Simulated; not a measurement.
Here is a calculation.

Contents of input.yaml:

```yaml
crystal:
  lattice:
    - [1.9969585645, -4.9534918553, 0.0]
    - [1.9969585645, 4.9534918553, 0.0]
    - [0.0, 0.0, 3.66744889]
  atoms:
    - { symbol: Sc, position: [0.86079297, 0.13920703, 0.25] }
    - { symbol: Sc, position: [0.13920703, 0.86079297, 0.75] }
    - { symbol: Si, position: [0.58056394, 0.41943606, 0.25] }
    - { symbol: Si, position: [0.41943606, 0.58056394, 0.75] }
hamiltonian:
  xc: pbesol
  pseudopotentials: { kind: paw }
kpoints:
  mp_grid: { grid: [7, 7, 7] }
scf:
  occupations: { method: fermi_dirac, width: 0.05 }
output:
  forces: true
  stress: true
  eigenvalues: true
  write_density: true
  write_potential: true
  elf: true
  volumetric_format: npy
```

Potentials or basis: built-in PAW.

Launch:

```bash
$ dft run input.yaml --threads 2 --pin off --max-ram 5632MiB --backend cpu --events-out ev --progress --plain --runs-dir out
```

Problem. What does it give for the largest force?

Solution. 0.074 eV/Å.

Problem. What does it give for the band gap on the k mesh?

Solution. None (metal or under the smearing width).

Problem. What does it give for the pressure?

Solution. -2.8 GPa.

Forces on the atoms (eV/Å):
```
Sc   0.000 -0.047  0.000
Sc   0.000  0.047  0.000
Si   0.000 -0.074  0.000
Si   0.000  0.074  0.000
```

Caveat: the PAW data sets come from PBE, with cores solved anew for the run's functional, which leaves a small shift of forces and pressure.

The PBEsol single point behind this (4 atoms in its input) needed 2 s (wall time) on 2 threads of Intel Xeon 6975P-C (Granite Rapids), with a peak memory of 0.43 GiB. The host was shared with other jobs. The program was a development build.
